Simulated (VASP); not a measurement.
# CrCu2O2 in VASP: relaxation of the atoms with PBE+TS

Aim: the relaxation of the atoms of CrCu2O2 with PBE+TS.

Program: VASP 6.6.1. These are calculated values, not measurements. Logs are shortened: lines on timing, memory, paths and dates and some standing lists are left out, and cuts for length are marked.

### Step 1. The cell of the first run

The cell holds a slab with vacuum, 5 atoms: a = 2.973 Å, b = 2.973 Å, c = 20.700 Å, α = 90.00°, β = 90.00°, γ = 120.00°.

### Step 2. Relaxation of the atoms, PBE+TS, collinear spin, ferromagnetic start (the (0 0 1) slab of CrCuO2, cut from the database cell, not relaxed)

The input, INCAR:

```
ALGO = Normal ; DIPOL = 0.5 0.5 0.500
EDIFF = 1E-6 ; EDIFFG = -0.02
ENCUT = 520 ; GGA = PE
IBRION = 2 ; IDIPOL = 3
ISIF = 2 ; ISMEAR = 0
ISPIN = 2 ; IVDW = 2
LASPH = T ; LCHARG = F
LDIPOL = T ; LMAXMIX = 4
LORBIT = 11 ; LREAL = F
LWAVE = F ; MAGMOM = 0.6 0.6 0 0 3
NELM = 100 ; NSW = 40
PREC = Accurate ; SIGMA = 0.05
```

The input, KPOINTS:

```
k-points
0
Gamma
  10 10 1
```

The input, POSCAR:

```
CrCu2O2
1.0
    2.9734000279      0.0000000000      0.0000000000
   -1.4867000139      2.5750399597      0.0000000000
    0.0000000000      0.0000000000     20.7000000000
Cu O Cr
2 2 1
Selective dynamics
Direct
    0.6666666667      0.3333333333      0.3623188406  F F F
    0.3333333333      0.6666666667      0.6376811594  T T T
    0.6666666666      0.3333333333      0.4514701449  F F F
    0.3333333333      0.6666666667      0.5485298551  T T T
    0.0000000000      0.0000000000      0.5000000000  T T T
```

Potentials or basis: VASP PAW PBE potentials, release 64 (Cu, O, Cr_pv).

Command:

```
$ cat potpaw_PBE.64/Cu/POTCAR potpaw_PBE.64/O/POTCAR potpaw_PBE.64/Cr_pv/POTCAR > POTCAR
$ mpirun -np 1 vasp_std > vasp.out
```

OUTCAR:

```text
EDIFF = 1E-6
   EDIFFG = -0.02
   ENCUT = 520
   GGA = PE
   IBRION = 2
   ISIF = 2
   ISMEAR = 0
   ISPIN = 2
   IVDW = 2
   LASPH = T
   LORBIT = 11
   LREAL = F
   NELM = 100
   NSW = 40
   PREC = Accurate
  IVDW =   2

 ion  position               nearest neighbor table
   1  0.667  0.333  0.362-   3 1.85
   2  0.333  0.667  0.638-   4 1.85
   3  0.667  0.333  0.451-   1 1.85   5 1.99   5 1.99   5 1.99
   4  0.333  0.667  0.549-   2 1.85   5 1.99   5 1.99   5 1.99
   5  0.000  0.000  0.500-   4 1.99   3 1.99   4 1.99   3 1.99   3 1.99   4 1.99

  LATTYP: Found a hexagonal cell.
 ALAT       =     2.9734000279
 C/A-ratio  =     6.9617272502

  Lattice vectors:

 A1 = (   2.9734000279,   0.0000000000,   0.0000000000)
 A2 = (  -1.4867000139,   2.5750399597,   0.0000000000)
 A3 = (   0.0000000000,   0.0000000000,  20.7000000000)

Analysis of symmetry for initial positions (statically):
=====================================================================
 Subroutine PRICEL returns:
 Original cell was already a primitive cell.

 Routine SETGRP: Setting up the symmetry group for a
 hexagonal supercell.

 Subroutine GETGRP returns: Found 12 space group operations
 (whereof 12 operations were pure point group operations)
 out of a pool of 24 trial point group operations.

The static configuration has the point symmetry D_3d.

Analysis of symmetry for dynamics (positions and initial velocities):
=====================================================================
 Subroutine PRICEL returns:
 Original cell was already a primitive cell.

 Routine SETGRP: Setting up the symmetry group for a
 hexagonal supercell.

 Subroutine GETGRP returns: Found 12 space group operations
 (whereof 12 operations were pure point group operations)
 out of a pool of 24 trial point group operations.

The dynamic configuration has the point symmetry D_3d.

Analysis of constrained symmetry for selective dynamics:
=====================================================================
 Subroutine PRICEL returns:
 Original cell was already a primitive cell.

 Routine SETGRP: Setting up the symmetry group for a
 hexagonal supercell.

 Subroutine GETGRP returns: Found  6 space group operations
 (whereof  6 operations were pure point group operations)
 out of a pool of 24 trial point group operations.

The constrained configuration has the point symmetry C_3v.

Analysis of structural, dynamic, and magnetic symmetry:
=====================================================================
 Subroutine PRICEL returns:
 Original cell was already a primitive cell.

 Routine SETGRP: Setting up the symmetry group for a
 hexagonal supercell.

 Subroutine GETGRP returns: Found  6 space group operations
 (whereof  6 operations were pure point group operations)
 out of a pool of 24 trial point group operations.

The overall configuration has the point symmetry C_3v.

 Subroutine INISYM returns: Found  6 space group operations
 (whereof  6 operations are pure point group operations),
 and found     1 'primitive' translations

----------------------------------------------------------------------------------------

                                     Primitive cell

  volume of cell :     158.4921

  direct lattice vectors                    reciprocal lattice vectors
     2.973400028  0.000000000  0.000000000     0.336315326  0.194171744  0.000000000
    -1.486700014  2.575039960  0.000000000     0.000000000  0.388343488  0.000000000
     0.000000000  0.000000000 20.700000000     0.000000000  0.000000000  0.048309179

  length of vectors
     2.973400028  2.973400028 20.700000000     0.388343488  0.388343488  0.048309179

  position of ions in fractional coordinates (direct lattice)
     0.666666667  0.333333333  0.362318841
     0.333333333  0.666666667  0.637681159
     0.666666667  0.333333333  0.451470145
     0.333333333  0.666666667  0.548529855
     0.000000000  0.000000000  0.500000000

  ion indices of the primitive-cell ions
   primitive index   ion index
                 1           1
                 2           2
                 3           3
                 4           4
                 5           5

----------------------------------------------------------------------------------------

 KPOINTS: k-points
[... 44 lines left out ...]
   ions per type =               2   2   1
   NGX,Y,Z   is equivalent  to a cutoff of  13.42, 13.42, 12.85 a.u.
   NGXF,Y,Z  is equivalent  to a cutoff of  26.84, 26.84, 25.70 a.u.
 SYSTEM =  unknown system
   PREC   = accura    normal or accurate (medium, high low for compatibility)
   ISTART =      0    job   : 0-new  1-cont  2-samecut
   ICHARG =      2    charge: 1-file 2-atom 10-const
   ISPIN  =      2    spin polarized calculation?
   LNONCOLLINEAR =      F non collinear calculations
   LSORBIT =      F    spin-orbit coupling
   LASPH  =      T    aspherical Exc in radial PAW
   ENCUT  =  520.0 eV  38.22 Ry    6.18 a.u.   5.53  5.53 38.49*2*pi/ulx,y,z
   NELM   =    100;   NELMIN=  2; NELMDL= -5     # of ELM steps
   EDIFF  = 0.1E-05   stopping-criterion for ELM
   LREAL  =      F    real-space projection
   EDIFFG = -.2E-01   stopping-criterion for IOM
   NSW    =     40    number of steps for IOM
   IBRION =      2    ionic relax: 0-MD 1-quasi-New 2-CG
   NFREE  =      1    steps in history (QN), initial steepest desc. (CG)
   ISIF   =      2    stress and relaxation
   ISYM   =      2    0-nonsym 1-usesym 2-fastsym
   POTIM  = 0.5000    time-step for ionic-motion
   TEBEG  =    0.0;   TEEND  =   0.0 temperature during run
   PSTRESS=    0.0 pullay stress
   NELECT =      46.0000    total number of electrons
   NUPDOWN=      -1.0000    fix difference up-down
   EMIN   =  10.00;   EMAX   =-10.00  energy-range for DOS
   EFERMI =   0.00;   METHOD = LEGACY
   ISMEAR =     0;   SIGMA  =   0.05  broadening in eV -4-tet -1-fermi 0-gaus
   EFERMI_NEDOS =   21; number of points for ismear=-14 and -15
   IALGO  =     38    algorithm
   IMIX   =      4    mixing-type and parameters
     AMIX     =   0.40;   BMIX     =  1.00
     AMIX_MAG =   1.60;   BMIX_MAG =  1.00
  volume/ion in A,a.u.               =      31.70       213.91
  Fermi-wavevector in a.u.,A,eV,Ry     =   1.083906  2.048285 15.984830  1.174852
  Thomas-Fermi vector in A             =   2.219983
   LORBIT       =     11    0 simple, 1 ext, 2 COOP (PROOUT), +10 PAW based schemes
   GGA     = PE    functional components
   LHFCALC =     F    Hartree Fock is set to
   AEXX    =    0.0000 exact exchange contribution
   IVDW    =     2    specifies the selected vdW correction
   LEPSILON=     F    determine dielectric tensor
   LRPA    =     F    only Hartree local field effects (RPA)
 conjugate gradient relaxation of ions
 spin polarized calculation
 Gauss-broadening in eV      SIGMA  =   0.05
  energy-cutoff  :      520.00
  volume of cell :      158.49
 maximum number of plane-waves:      4337
 NGX is ok and might be reduce to    24
   NGX = 11   NGY = 11   NGZ = 77

--------------------------------------- Ionic step        1  -------------------------------------------

 number of electron      45.9999971 magnetization       2.5221503

 Free energy of the ion-electron system (eV)
  ---------------------------------------------------
  ext. energy  EPLUGINS =         0.00000000
  ---------------------------------------------------
  free energy    TOTEN  =       -30.23725713 eV

  energy without entropy =      -30.23518430  energy(sigma->0) =      -30.23622072

------------------------ aborting loop because EDIFF is reached ----------------------------------------

  Tkatchenko/Scheffler method for vdW energy calculation

  Number of pair interactions contributing to vdW energy:   50226
[... 120 lines left out ...]
  FREE ENERGIE OF THE ION-ELECTRON SYSTEM (eV)
  ---------------------------------------------------
  free  energy   TOTEN  =       -31.2921715249 eV

  energy  without entropy=      -31.2903068843  energy(sigma->0) =      -31.29123920

 dipolmoment           0.000000      0.000000     -0.000823 electrons x Angstroem

[... ionic steps 4 to 10 ...]

--------------------------------------- Ionic step       11  -------------------------------------------

 number of electron      45.9999974 magnetization       2.5208979

------------------------ aborting loop because EDIFF is reached ----------------------------------------
[... 89 lines left out ...]
--------------------------------------- Ionic step       13  -------------------------------------------

 number of electron      45.9999973 magnetization       2.5210460

 dipolmoment           0.000000      0.000000      0.003068 electrons x Angstroem

 Free energy of the ion-electron system (eV)
  ---------------------------------------------------
  ext. energy  EPLUGINS =         0.00000000
  ---------------------------------------------------
  free energy    TOTEN  =       -30.29794273 eV

  energy without entropy =      -30.29607719  energy(sigma->0) =      -30.29700996

 E-fermi :  -0.8282     XC(G=0):  -5.1592

 val. band max:       -0.8559074545   @ k =   0.3000   0.0000   0.0000
 cond. band min:      -0.7976580476   @ k =   0.2000   0.1000   0.0000
 fundamental gap:      0.0582494069
 Fermi energy:        -0.8282256009

 spin component 1

 k-point     1 :       0.0000    0.0000    0.0000
  band No.  band energies     occupation
      1     -45.5532      1.00000
      2     -45.4405      1.00000
      3     -45.4405      1.00000
      4     -21.1292      1.00000
      5     -19.7127      1.00000
      6      -8.5873      1.00000
[... 437 lines left out ...]
     28       2.7166      0.00000
     29       4.2742      0.00000
 Fermi energy:        -0.8282256009

 spin component 2

 k-point     1 :       0.0000    0.0000    0.0000
  band No.  band energies     occupation
      1     -42.7692      1.00000
      2     -42.6813      1.00000
      3     -42.6813      1.00000
      4     -21.1048      1.00000
      5     -19.7380      1.00000
      6      -8.2897      1.00000
[... 440 lines left out ...]
------------------------ aborting loop because EDIFF is reached ----------------------------------------

 vacuum level on the upper side and lower side of the slab       (xc-potential included)         0.017         0.006

  Hirshfeld charges:
            ion         q(e)
   ------------------------------
      1     Cu       0.10595112
      2     Cu       0.10009978
      3     O       -0.32549026
      4     O       -0.32687441
      5     Cr       0.44631376
[... 34 lines left out ...]
  FREE ENERGIE OF THE ION-ELECTRON SYSTEM (eV)
  ---------------------------------------------------
  free  energy   TOTEN  =       -31.3027840537 eV

  energy  without entropy=      -31.3009185195  energy(sigma->0) =      -31.30185129

 reached required accuracy - stopping structural energy minimisation

 vacuum level on the upper side and lower side of the slab         4.041         3.977

 total charge

# of ion       s       p       d       tot
------------------------------------------
    1        0.376   0.206   9.242   9.825
    2        0.352   0.163   9.247   9.763
    3        1.560   3.484   0.000   5.045
    4        1.561   3.466   0.000   5.027
    5        0.299   6.350   4.085  10.733
--------------------------------------------------
tot          4.149  13.669  22.574  40.393

 magnetization (x)

# of ion       s       p       d       tot
------------------------------------------
    1        0.003  -0.008  -0.063  -0.068
    2        0.004  -0.002  -0.046  -0.045
    3       -0.003  -0.039   0.000  -0.042
    4       -0.002  -0.038   0.000  -0.040
    5        0.028   0.024   2.619   2.671
--------------------------------------------------
tot          0.030  -0.064   2.511   2.477
```

Wall time 22 min (1 thread of Intel Xeon Platinum 8559C (Emerald Rapids), shared host); peak memory 0.41 GiB.

Results:

* Free energy: -31.3028 eV
* Energy gained by relaxing: 11.0 meV/atom
* Ionic steps: 13
* Band gap on the k mesh: none (metal or under the smearing width)
* Net moment: 2.52 μB per cell
* Site moments: Cu -0.07, -0.04; O -0.04; Cr +2.67 μB
* Valence electrons inside the program's atomic spheres: Cu 9.82, 9.76; O 5.04, 5.03; Cr 10.73
* Hirshfeld charges: Cu +0.11, +0.10; O -0.33; Cr +0.45 e
* Dispersion energy per atom: -0.201 eV

The path:
| step | energy change (eV) | largest force (eV/Å) | pressure (GPa) |
| --- | --- | --- | --- |
| 1 | 0.0000 | 1.0531 | -1.19 |
| 2 | -0.0440 | 1.0108 | -1.43 |
| 3 | -0.0443 | 1.0135 | -1.43 |
| 4 | -0.0497 | 1.0458 | -1.58 |
| 5 | -0.0497 | 1.0491 | -1.58 |
| 6 | -0.0514 | 1.0417 | -1.68 |
| 7 | -0.0538 | 1.0175 | -1.93 |
| 8 | -0.0539 | 1.0108 | -2.00 |
| 9 | -0.0549 | 1.0094 | -2.13 |
| 10 | -0.0549 | 1.0093 | -2.11 |
| 11 | -0.0549 | 1.0099 | -2.12 |
| 12 | -0.0549 | 1.0294 | -2.11 |
| 13 | -0.0549 | 1.0110 | -2.10 |

Final structure:
```
Cu O Cr
1.0
     2.97340    0.00000    0.00000
    -1.48670    2.57504    0.00000
     0.00000    0.00000   20.70000
Cu O Cr
2 2 1
Direct
  0.66667 0.33333 0.36232
  0.33333 0.66667 0.64328
  0.66667 0.33333 0.45147
  0.33333 0.66667 0.54810
  0.00000 0.00000 0.50036
```

Levels at points of the mesh, in eV from the Fermi level:
Spin up:
| k point | band 22 | band 23 | band 24 | band 25 | band 26 | band 27 |
| --- | --- | --- | --- | --- | --- | --- |
| (0.00, 0.00, 0.00) | -1.41 | -1.23 | -1.23 | -0.56 | 0.07 | 2.61 |
| (0.50, 0.00, 0.00) | -0.82 | -0.79 | -0.48 | 1.91 | 2.10 | 2.23 |
Spin down:
```
           k point  band 17  band 18  band 19  band 20  band 21  band 22  band 23  band 24  band 25  band 26
(0.00, 0.00, 0.00)    -1.88    -1.54    -1.54    -1.28    -1.28    -1.17    -0.75     1.45     1.45     2.29
(0.50, 0.00, 0.00)    -1.45    -1.41    -1.25    -1.12    -0.94     0.98     2.10     2.24     2.39     2.43
```

Caveat: atom-pairwise D2, TS and ULG terms overbind metals; semilocal functionals often make such compounds metallic where correlation or magnetic order opens a gap, which also shifts bond lengths; only a ferromagnetic start was run, and an antiferromagnetic order may lie lower in energy.
